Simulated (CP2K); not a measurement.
Set up this calculation in CP2K 2026.2, as the native input.

```
Task                                : single point
Functional                          : PBEsol
Potentials or basis                 : GTH_POTENTIALS Ni GTH-PBE-q18; POTENTIAL_UZH Si GTH-PBE-q4; TZVP-MOLOPT-SR-GTH, TZVP-MOLOPT-PBE-GTH basis
Density cutoff                      : 8163 eV
k mesh                              : 8 × 8 × 8
Occupations                         : fermi-dirac, width 0.05 eV
Spin                                : collinear spin, ferromagnetic start
Starting moments                    : [1.0, 1.0, 1.0, 0.0] μB
SCF solver                          : diagonalisation with k points
Quickstep method                    : GPW
EPS_DEFAULT                         : 1.0E-10
EPS_SCF                             : 1.0E-6
MAX_SCF                             : 150
SCF_GUESS                           : ATOMIC
k points reduced by the point group : yes
Mesh centred on Gamma               : yes
CHOLESKY                            : OFF
EPS_EIGVAL                          : 1.0E-7
MIXING METHOD                       : PULAY_MIXING
MIXING ALPHA                        : 0.4
NBUFFER                             : 6
NGRIDS                              : 4
Basis sets                          : Ni TZVP-MOLOPT-SR-GTH-q18, Si TZVP-MOLOPT-PBE-GTH-q4
Potentials                          : Ni GTH-PBE-q18 of GTH_POTENTIALS, Si GTH-PBE-q4 of POTENTIAL_UZH
MULTIPLICITY of the start           : 5
ADDED_MOS                           : [23, 27]
MPI ranks                           : 3
REL_CUTOFF (Ry)                     : 60 Ry
MIXING BETA (1/bohr)                : 1.5 1/bohr
CUTOFF of the grids                 : 600 Ry
```

The system is SiNi3.

```
CELL_PARAMETERS angstrom
3.54200 0.00000 0.00000
0.00000 3.54200 0.00000
0.00000 0.00000 3.54200
ATOMIC_POSITIONS crystal
Ni 0.50000 0.50000 0.00000
Ni 0.50000 0.00000 0.50000
Ni 0.00000 0.50000 0.50000
Si 0.00000 0.00000 0.00000
```

The input as run:

sini3_scf.inp

```
&GLOBAL
  PROJECT sini3_scf
  RUN_TYPE ENERGY_FORCE
  PRINT_LEVEL LOW
&END GLOBAL
&FORCE_EVAL
  METHOD QS
  STRESS_TENSOR ANALYTICAL
  &DFT
    BASIS_SET_FILE_NAME BASIS_MOLOPT_UCL
    BASIS_SET_FILE_NAME BASIS_MOLOPT_UZH
    POTENTIAL_FILE_NAME GTH_POTENTIALS
    UKS T
    MULTIPLICITY 5
    &MGRID
      CUTOFF 600
      REL_CUTOFF 60
      NGRIDS 4
    &END MGRID
    &QS
      METHOD GPW
      EPS_DEFAULT 1.0E-10
    &END QS
    &KPOINTS
      SCHEME MONKHORST-PACK 8 8 8
      GAMMA_CENTERED T
      SYMMETRY T
      SYMMETRY_BACKEND SPGLIB
    &END KPOINTS
    &SCF
      SCF_GUESS ATOMIC
      EPS_SCF 1.0E-6
      MAX_SCF 150
      ADDED_MOS 23 27
      CHOLESKY OFF
      EPS_EIGVAL 1.0E-7
      &DIAGONALIZATION ON
        ALGORITHM STANDARD
      &END DIAGONALIZATION
      &MIXING ON
        METHOD PULAY_MIXING
        ALPHA 0.4
        BETA 1.5
        NBUFFER 6
      &END MIXING
      &SMEAR ON
        METHOD FERMI_DIRAC
        ELECTRONIC_TEMPERATURE [K] 580.226
      &END SMEAR
    &END SCF
    &XC
      &XC_FUNCTIONAL
        &PBE
          PARAMETRIZATION PBESOL
        &END PBE
      &END XC_FUNCTIONAL
    &END XC
    &PRINT
      &KPOINTS ON
      &END KPOINTS
      &MULLIKEN ON
      &END MULLIKEN
      &MO ON
        ENERGIES T
        OCCUPATION_NUMBERS T
        &EACH
          QS_SCF 0
        &END EACH
        ADD_LAST NUMERIC
      &END MO
      &LOWDIN ON
      &END LOWDIN
      &HIRSHFELD ON
        SHAPE_FUNCTION DENSITY
      &END HIRSHFELD
      &E_DENSITY_CUBE ON
        STRIDE 2
      &END E_DENSITY_CUBE
      &V_HARTREE_CUBE ON
        STRIDE 2
      &END V_HARTREE_CUBE
      &ELF_CUBE ON
        STRIDE 2
      &END ELF_CUBE
    &END PRINT
  &END DFT
  &SUBSYS
    &CELL
      A 3.5420000000 0.0000000000 0.0000000000
      B 0.0000000000 3.5420000000 0.0000000000
      C 0.0000000000 0.0000000000 3.5420000000
      PERIODIC XYZ
    &END CELL
    &COORD
      SCALED
      Ni  0.5000000000 0.5000000000 0.0000000000
      Ni  0.5000000000 0.0000000000 0.5000000000
      Ni  0.0000000000 0.5000000000 0.5000000000
      Si  0.0000000000 0.0000000000 0.0000000000
    &END COORD
    &KIND Ni
      BASIS_SET TZVP-MOLOPT-SR-GTH-q18
      POTENTIAL GTH-PBE-q18
      MAGNETIZATION 1.0
    &END KIND
    &KIND Si
      BASIS_SET TZVP-MOLOPT-PBE-GTH-q4
      POTENTIAL GTH-PBE-q4
      POTENTIAL_FILE_NAME POTENTIAL_UZH
    &END KIND
    &PRINT
      &ATOMIC_COORDINATES ON
      &END ATOMIC_COORDINATES
      &CELL ON
      &END CELL
      &SYMMETRY ON
      &END SYMMETRY
    &END PRINT
  &END SUBSYS
  &PRINT
    &FORCES ON
    &END FORCES
    &STRESS_TENSOR ON
    &END STRESS_TENSOR
  &END PRINT
&END FORCE_EVAL
```

Potentials or basis: GTH_POTENTIALS Ni GTH-PBE-q18; POTENTIAL_UZH Si GTH-PBE-q4; TZVP-MOLOPT-SR-GTH, TZVP-MOLOPT-PBE-GTH basis.

Run with:

```bash
$ OMP_NUM_THREADS=1 mpirun -n 3 cp2k.psmp -i sini3_scf.inp -o sini3_scf.out
```

It gave:

| Item | Value |
| --- | --- |
| Pressure | -13.3 GPa |
| Net moment | 0.00 μB per cell |
| Absolute moment | 0.00 μB per cell |
| Mulliken charges | Ni -0.16; Si +0.47 e |
| Hirshfeld charges | Ni -0.05; Si +0.15 e |

Caveat: Mulliken charges move with the basis; the potentials were made for another functional, which shifts forces and pressure; the basis of atomic orbitals isn't converged, which shifts pressures, moduli and gaps.

Run time: 2.2 min on 3 MPI ranks on Arm Neoverse V1, on a shared host.
